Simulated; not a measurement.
Write the native input for the program that does the following.

```
Task                : relaxation of cell and atoms
Functional          : RPBE
Potentials or basis : built-in PAW
Cutoff              : 420 eV (not typed: the program's choice for these potentials)
k mesh              : 6 × 6 × 6
Occupations         : fermi-dirac, width 0.05 eV
Spin                : no spin polarisation
```

TiO2:

```
CELL_PARAMETERS angstrom
4.81270 0.00000 0.00000
0.00000 4.87188 0.00000
-0.86289 0.00000 4.96659
ATOMIC_POSITIONS crystal
Ti 0.27744 0.05281 0.21315
Ti 0.72256 0.55281 0.28685
Ti 0.72256 0.94719 0.78685
Ti 0.27744 0.44719 0.71315
O 0.06384 0.17697 0.85156
O 0.93616 0.67697 0.64844
O 0.93616 0.82303 0.14844
O 0.06384 0.32303 0.35156
O 0.44536 0.75763 0.46677
O 0.55464 0.25763 0.03323
O 0.55464 0.24237 0.53323
O 0.44536 0.74237 0.96677
```

The cell comes from a database or a generator and needn't be the stable form of this composition.

These files were run (other wordings do the same):

input.yaml

```yaml
crystal:
  lattice:
    - [4.8126997814, 0.0, 0.0]
    - [0.0, 4.87188446, 0.0]
    - [-0.8628854487, 0.0, 4.9665942755]
  atoms:
    - { symbol: Ti, position: [0.27743526, 0.05280836, 0.21314827] }
    - { symbol: Ti, position: [0.72256474, 0.55280836, 0.28685173] }
    - { symbol: Ti, position: [0.72256474, 0.94719164, 0.78685173] }
    - { symbol: Ti, position: [0.27743526, 0.44719164, 0.71314827] }
    - { symbol: O, position: [0.06383822, 0.17696552, 0.85155674] }
    - { symbol: O, position: [0.93616178, 0.67696552, 0.64844326] }
    - { symbol: O, position: [0.93616178, 0.82303448, 0.14844326] }
    - { symbol: O, position: [0.06383822, 0.32303448, 0.35155674] }
    - { symbol: O, position: [0.44536099, 0.75763174, 0.46677186] }
    - { symbol: O, position: [0.55463901, 0.25763174, 0.03322814] }
    - { symbol: O, position: [0.55463901, 0.24236826, 0.53322814] }
    - { symbol: O, position: [0.44536099, 0.74236826, 0.96677186] }
hamiltonian:
  xc: rpbe
  pseudopotentials: { kind: paw }
kpoints:
  mp_grid: { grid: [6, 6, 6] }
scf:
  occupations: { method: fermi_dirac, width: 0.05 }
output:
  forces: true
  stress: true
  eigenvalues: true
relax:
  f_tol: 0.01
  max_steps: 40
  cell: { stress_tol: 0.05 }
```

Potentials or basis: built-in PAW.

Launch:

```sh
$ dft run input.yaml --threads 4 --pin off --max-ram 11264MiB --backend cpu --events-out ev --progress --plain --runs-dir out
```

It gave:

```json
{
 "Relaxed volume": "11.94 Å³/atom",
 "Relaxed cell": "a = 5.407 Å, b = 5.407 Å, c = 5.598 Å, α = 90.00°, β = 118.85°, γ = 90.00°",
 "Space group after relaxing (to 0.05 Å)": "I4_1/amd (No. 141)",
 "Energy gained by relaxing": "109.3 meV/atom",
 "Ionic steps": "24",
 "Pressure after relaxing": "0.0 GPa",
 "Band gap on the k mesh": "2.14 eV, indirect (least direct gap 2.20 eV)"
}
```

Caveat: the volume moved by over 15 %; the plane-wave basis is chosen anew once the cell has moved, so the energies of steps on either side of that aren't comparable; the pressure holds a Pulay correction of +0.6 GPa for the finite cutoff; the PAW data sets come from PBE, with cores solved anew for the run's functional, which leaves a small shift of forces and pressure.

Wall time 5.4 min on 4 threads of Arm Neoverse V1 (shared host), peak memory 0.86 GiB.
